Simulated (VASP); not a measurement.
A run of VASP 6.6.1 is set up as follows.

Contents of INCAR:

```
  PREC = Accurate
  ENCUT = 520
  EDIFF = 1E-8
  ISMEAR = -1
  SIGMA = 0.08
  LREAL = F
  LASPH = T
  NELM = 80
  ALGO = Fast
  ISIF = 2
  LWAVE = F
  LCHARG = F
  GGA = PE
  LEFG = T
  NBANDS = 16
```

Contents of KPOINTS:

```
Automatic mesh
0
Gamma
  10 10 10
```

The input POSCAR:

```
InAs
1.0
    0.0000000000      3.0240000000      3.0240000000
    3.0240000000      0.0000000000      3.0240000000
    3.0240000000      3.0240000000      0.0000000000
In As
1 1
Direct
   -0.0049603175      0.0049603175      0.0049603175
    0.7500000000      0.7500000000      0.7500000000
```

Potentials or basis: VASP PAW PBE potentials, release 64 (In_d, As).

Run with:

```sh
$ cat potpaw_PBE.64/In_d/POTCAR potpaw_PBE.64/As/POTCAR > POTCAR
$ mpirun -np 1 vasp_std > vasp.out
```

Q: Estimate the pressure.

A: 4.0 GPa.

Q: Estimate the largest force.

A: 0.238 eV/Å.

Q: What does it give for the band gap on the k mesh?

A: None (metal or under the smearing width).

Electric field gradients, principal values (V/Å²):
| atom | Vxx | Vyy | Vzz |
| --- | --- | --- | --- |
| 1 In | 0.349 | 14.594 | -14.943 |
| 2 As | 0.034 | 2.002 | -2.036 |

The VASP run behind this (2 atoms in its input) took 87 s of wall time on one MPI rank of Intel Xeon 6975P-C (Granite Rapids). The host was shared, so the time is rough.
